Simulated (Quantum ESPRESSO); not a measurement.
# ScAs under changes of volume

One of the cells (20.391 Å³/atom); the others are scaled copies at fixed shape and fractional positions:

```
As Sc
1.0
     0.00000    2.73200    2.73200
     2.73200    0.00000    2.73200
     2.73200    2.73200    0.00000
As Sc
1 1
Cartesian
  2.7320 2.7320 2.7320
  0.0000 0.0000 0.0000
```

* Program: Quantum ESPRESSO 7.5
* Functional: PBE
* Potentials or basis: SSSP 1.3 efficiency PBE
* Cutoff: 816 eV
* Density cutoff: 5987 eV
* k mesh: 8 × 8 × 8
* Occupations: fermi-dirac, width 0.05 eV
* Spin: no spin polarisation

```tsv
volume (Å³/atom)	energy over the lowest point (meV/atom)	pressure (GPa)
19.168	32.67	7.4
19.576	16.63	5.1
19.983	6.17	3.1
20.391	0.79	1.2
20.799	0.00	-0.6
21.207	?	?
21.615	10.57	-3.5
```

Question: What does the run at 21.207 Å³/atom give?

Answer: Energy over the lowest point 3.39 meV/atom; pressure -2.1 GPa.

Worked out: A Birch-Murnaghan fit of order 3 (a polynomial in V^(-2/3)) to the other rows has its minimum at 20.67 Å³/atom with B0 = V·E''(V) = 86 GPa and B' = 3.9. It gives 3.39 meV/atom at 21.207 Å³/atom, against the run's 3.39, and -dE/dV = -2.1 GPa, against -2.1.

Energies are extrapolated to zero smearing.

Run times: 7 timed runs behind this (PBE single point; inputs of 2 atoms) took 8.7 to 15 s of wall time each (median 14 s), on one thread of Intel Xeon 6975P-C (Granite Rapids). Launch command: `OMP_NUM_THREADS=1 pw.x -in pw.in > pw.out`. The hosts were shared with other jobs.
